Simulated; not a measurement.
Input and command of a calculation (plane waves; scalar-relativistic PAW potentials unless the input names others):

```yaml
crystal:
  lattice:
    - [4.7806946026, 0.0, 0.0]
    - [0.0, 4.7806946026, 0.0]
    - [0.0, 0.0, 3.2018443207]
  atoms:
    - { symbol: Hf, position: [0.0, 0.0, 0.0] }
    - { symbol: Hf, position: [0.5, 0.5, 0.5] }
    - { symbol: O, position: [0.1954195479, 0.8045804521, 0.5] }
    - { symbol: O, position: [0.3045804521, 0.3045804521, 0.0] }
    - { symbol: O, position: [0.6954195479, 0.6954195479, 0.0] }
    - { symbol: O, position: [0.8045804521, 0.1954195479, 0.5] }
basis:
  ecutwfc: 420
kpoints:
  mp_grid: { grid: [6, 6, 8] }
hamiltonian:
  xc: pbe
  pseudopotentials: { kind: nc }
scf:
  occupations: { method: gaussian, width: 0.02 }
  max_iter: 75
output:
  forces: true
  eigenvalues: true
  stress: true
magnetization:
  spin_polarized: true
  spin_orbit: true
```

```bash
dft run input.yaml --threads 1 --pin off --max-ram 2560MiB --backend cpu --events-out ev --progress --plain --runs-dir out
```

Problem. Will this input run?

Solution. The program refuses it, because of spin-orbit coupling on scalar files and without noncollinear: true (magnetization: not typed → {"spin_polarized": true, "spin_orbit": true}; hamiltonian.pseudopotentials: not typed → {"kind": "nc"}). Without those keys it is accepted.

Abridged log:
```
Error: 2 input errors — fix all and re-run
  1. inconsistent input (magnetization.spin_orbit, magnetization.noncollinear): true requires noncollinear: true — spin–orbit coupling acts on 2-spinor wavefunctions; set both flags
  2. inconsistent input (magnetization.spin_orbit, hamiltonian.pseudopotentials.kind): true requires a fully-relativistic hamiltonian.pseudopotentials.kind (nc_fr or paw_fr), or kind: all_electron without datasets and paw, which then solves Dirac's equation on LAPW. paw_fr resolves this project's PAW files (source: dft) by j as it reads them
```